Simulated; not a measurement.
# BaTiO3: stiffness from a series of strains

```xyz
5
Lattice="3.9998 0.0000 0.0000 0.0000 3.9998 0.0000 0.0000 0.0000 4.0180" Properties=species:S:1:pos:R:3 pbc="T T T"
Ba    0.0000    0.0000    0.0000
Ti    1.9999    1.9999    2.0090
O     1.9999    1.9999    0.0000
O     1.9999    0.0000    2.0090
O     0.0000    1.9999    2.0090
```

Atom numbers follow the list: Ba1, Ti2, O3, O4, O5.

The cell comes from COD entry 2100860, which wasn't checked; take it as a given geometry.

No spin–orbit coupling, which matters for the heavy atoms here.

The calculation used DFT, PBEsol, all-electron LAPW, scalar-relativistic.

Settings: a Γ-centred 7×7×7 k mesh, Fermi–Dirac smearing of 0.03 eV, basis error target 1 meV/atom, no spin polarisation.

The strain is applied along the Cartesian axes of the cell as listed (γ is the engineering shear, twice εxy = εyz = εzx). Fractional coordinates are held (clamped ions).

σ is the change of stress from the unstrained cell, whose pressure is -4.58 GPa (positive in compression); in σ tension is positive, so slopes are stress–strain coefficients at that pressure.

Only quantities that a quadratic follows smoothly over the whole series are listed; rougher ones are left out.

| γ | σxy (GPa) | σyz (GPa) |
| --- | --- | --- |
| -0.0300 | -3.64 | -3.64 |
| -0.0200 | -2.42 | -2.41 |
| 0.0000 | 0.00 | 0.00 |
| 0.0100 | 1.19 | 1.19 |
| 0.0200 | 2.38 | 2.37 |
| 0.0300 | 3.55 | 3.54 |

Q: Fit the series and read off the stiffness at zero strain.

A: Least-squares fits y = p0 + p1 x + p2 x² to the rows give σxy (GPa): p1 = 120, p2 = -48; σyz (GPa): p1 = 120, p2 = -56.

Q: One run, at γ = -0.0100, is withheld. Predict its row.

A: The fits give -1.21, -1.20; the run gave -1.20, -1.20.

Run times: 7 timed runs behind this (inputs of 5 atoms) needed 27 to 86 s of wall time each (median 64 s), on 2 threads of Intel Xeon 6975P-C (Granite Rapids) or Intel Xeon Platinum 8488C (Sapphire Rapids). Launch command: `dft run input.yaml --threads 2 --pin off --max-ram 8192MiB --backend cpu --events-out ev --progress --plain --runs-dir out`. The hosts were shared, so the times are rough. The program was a development build.
